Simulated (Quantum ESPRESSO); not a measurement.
# NbRu: equation of state with PBEsol

The system is NbRu.

```
Ru Nb
1.0
     3.18400    0.00000    0.00000
     0.00000    3.18400    0.00000
     0.00000    0.00000    3.18400
Ru Nb
1 1
Direct
  0.50000 0.50000 0.50000
  0.00000 0.00000 0.00000
```

```yaml
Program: Quantum ESPRESSO 7.5
Task: equation of state
Functional: PBEsol
Potentials_or_basis: GBRV 1.5 PBEsol
Cutoff: 612 eV
Density_cutoff: 4898 eV
k_mesh: 8 × 8 × 8
Occupations: fermi-dirac, width 0.05 eV
Spin: no spin polarisation
Mixing_beta: 0.5
Most_SCF_iterations: 120
SCF_threshold: 4e-10 Ry
```

- Equilibrium volume: 15.46 Å³/atom
- Bulk modulus: 252 GPa
- Pressure derivative of the bulk modulus: 4.3

Energy against volume, from the lowest point:
```csv
volume (Å³/atom),energy (meV/atom)
15.171,4.30
15.494,0.00
15.817,6.20
16.139,21.76
16.462,45.73
16.785,77.27
17.108,115.56
```

All runs of the series together: 53 s on 2 threads of Arm Neoverse V2 (shared host).
